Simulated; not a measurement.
# NaNiO2 (C2/m): equation of state

One table from this session's results is given with a row withheld; the runs are named, their logs left out.

Computed with an electronic-structure code (DFT PBE+U (U_eff = 6.2 eV on Ni 3d), scalar-relativistic, plane waves, PAW, unless a step's input says otherwise).

1 further run of the same task is left out (set aside as unsound or not needed).

## The starting structure

The structure is monoclinic, space group C2/m (No. 12). The conventional cell has a = 5.440 Å, b = 2.919 Å, c = 5.666 Å, α = 90.00°, β = 111.03°, γ = 90.00°. Na (site symmetry 2/m) is surrounded by 6 O at 2.36 to 2.39 Å. Ni (site symmetry 2/m) has 6 O at 1.95 to 2.22 Å as nearest neighbours. O (site symmetry m) has 3 Ni at 1.95 to 2.22 Å and 3 Na at 2.36 to 2.39 Å as nearest neighbours.

Cell or atoms stand a little off a more symmetric structure (R-3m at a tolerance of 0.3 Å), so results at this geometry aren't those of that ideal crystal.

As a file:

```xyz
4
Lattice="2.7198 -1.4597 -0.0090 2.7198 1.4597 -0.0090 -2.0156 0.0000 5.2953" Properties=species:S:1:pos:R:3 pbc="T T T"
Na    1.7120    0.0000    2.6386
Ni    0.0000    0.0000    0.0000
O    -0.0608    0.0000    4.2389
O     3.4849    0.0000    1.0384
```

This cell comes from an earlier session at PBE+U (U_eff = 6.2 eV on Ni 3d): 10.499 Å³/atom at -0.02 GPa, on a 12×12×6 mesh.

Volume factors to run: 0.980, 1.020, 0.960, 1.040, 1.070, 1.100, 0.945.

The first run:

The input, input.yaml:

```yaml
crystal:
  lattice:
    - [2.7015714288, -1.4499510971, -0.008943413]
    - [2.7015714288, 1.4499510971, -0.008943413]
    - [-2.0020538745, 0.0, 5.2597149589]
  atoms:
    - { symbol: Na, position: [0.5, 0.5, 0.5] }
    - { symbol: Ni, position: [0.0, 0.0, 0.0], spin: 1.37 }
    - { symbol: O, position: [0.2857977559, 0.2857977559, 0.8014774582] }
    - { symbol: O, position: [0.7142022441, 0.7142022441, 0.1985225418] }
basis:
  ecutwfc: 420
  ecutrho_ratio: 4
kpoints:
  mp_grid: { grid: [12, 12, 6] }
hamiltonian:
  xc: pbe
  hubbard:
    sites:
      - { species: Ni, l: d, u_eff: 6.2, starting_ns: start.occupation_matrices }
    ns_hold: { iters: 6 }
scf:
  occupations: { method: gaussian, width: 0.05 }
  lower_state_search: "off"
output:
  forces: true
  stress: true
  eigenvalues: true
  populations: true
magnetization:
  spin_polarized: true
relax:
  f_tol: 0.01
  max_steps: 40
  cell: { stress_tol: 0.1, fix: [volume] }
```

start.occupation_matrices holds the open shells' occupation matrices from the neighbouring geometry.

Started as:

```bash
$ dft run input.yaml --threads 4 --pin off --max-ram 7168MiB --backend cpu --events-out ev --progress --plain --runs-dir out
```

Among the steps run: Scaling the volume by 0.980; At 1.020 of the relaxed volume; At 0.960 of the relaxed volume; Scaling the volume by 1.040; At 1.070 of the relaxed volume; Scaling the volume by 1.100; At 0.945 of the relaxed volume.

One of the session's tables, all rows but one given; the rest of the session is left out.

It belongs to the step «The fit». 

```
volume (Å³/atom)  energy (meV/atom)  pressure (GPa)  moment of atom 2 (μB)
           9.921              10.35            6.08                   1.16
          10.079               5.32            4.22                   1.19
          10.289               1.28            2.01                   1.21
          10.499               0.00           -0.02                   1.25
          10.708                  ?               ?                      ?
          10.918               4.49           -3.31                   1.29
          11.233              12.96           -5.28                   1.31
          11.548              24.90           -6.86                   1.33
```

Q: Estimate the row for volume (Å³/atom) = 10.708 from the others.

Worked estimate for «energy (meV/atom)». A straight line through the neighbours (10.499, 0.00) and (10.918, 4.49) gives 0.00 + (4.49 − 0.00) × (10.708 − 10.499) / (10.918 − 10.499) = 2.24; a parabola fitted to 4 rows on both sides gives 1.22.

**Answer.** energy (meV/atom): 1.17; pressure (GPa): -1.75; moment of atom 2 (μB): 1.27. In «energy (meV/atom)» the line misses by +1.07 and the parabola by +0.05.

Caveats from the session: Warnings in the runs' records: filled band counts differ across k points, specified occupation not kept, stability check not made.

Timing: 8 of the runs behind this (inputs of 4 atoms) took 27 to 60 s of wall time each (median 43 s), on 4 threads of Intel Xeon Platinum 8488C (Sapphire Rapids). The hosts were shared, so the times are rough. The program was a development build.
